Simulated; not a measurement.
## What is wrong with this input? (SiO2)

The input below was meant for crystalline SiO2, with r2SCAN, plane waves and PAW.

```yaml
crystal:
  lattice:
    - [-2.37405, 2.37405, 3.744]
    - [2.37405, -2.37405, 3.744]
    - [2.37405, 2.37405, -3.744]
  atoms:
    - { symbol: Si, position: [0.0, 0.0, 0.0], spin: 2.0 }
    - { symbol: Si, position: [0.75, 0.25, 0.5] }
    - { symbol: O, position: [0.99838, 0.625, 0.87338] }
    - { symbol: O, position: [0.375, 0.24838, 0.37338] }
    - { symbol: O, position: [0.75162, 0.125, 0.12662] }
    - { symbol: O, position: [0.875, 0.00162, 0.62662] }
basis:
  ecutwfc: 500
kpoints:
  mp_grid: { grid: [8, 8, 8] }
hamiltonian:
  xc: r2scan
scf:
  occupations: { method: gaussian, width: 0.02 }
output:
  forces: true
  stress: true
  eigenvalues: true
  populations: true
magnetization:
  spin_polarized: false
```

Command:

```bash
dft run input.yaml --threads 1 --pin off --max-ram 2560MiB --backend cpu --events-out ev --progress --plain --runs-dir out
```

From the log:

```text
Error: inconsistent input (magnetization.spin_polarized): false but per-atom `spin:`, `per_species`, `initial_magnetization`, `magnetic_field`, or `spin_locking` is set
```

Problem. Which fault does the input hold?
A. Starting moments without spin polarisation
B. Plain mixing at a large step in a long cell
C. A functional's name that the program doesn't know
D. A cutoff far under the potentials' need
E. A charge on a gapped cell under fixed occupations

Solution. A. Moments need two spin channels. The cure is the moments removed, as this run is meant to be without spin (a magnetic crystal would need spin polarisation switched on instead).

The change to the input:

```diff
 crystal:
   atoms:
-    - { symbol: Si, position: [0.0, 0.0, 0.0], spin: 2.0 }
+    - { symbol: Si, position: [0.0, 0.0, 0.0] }
-magnetization:
-  spin_polarized: false
```

The mended run converges, with a gap on the mesh of 6.70 eV, a largest force of 0.193 eV/Å.

The mended run took 13 s on 1 thread of Intel(R) Xeon(R) 6975P-C (Granite Rapids), on a shared host, peak memory 0.6 GiB.

This form isn't the usual stable structure of the compound.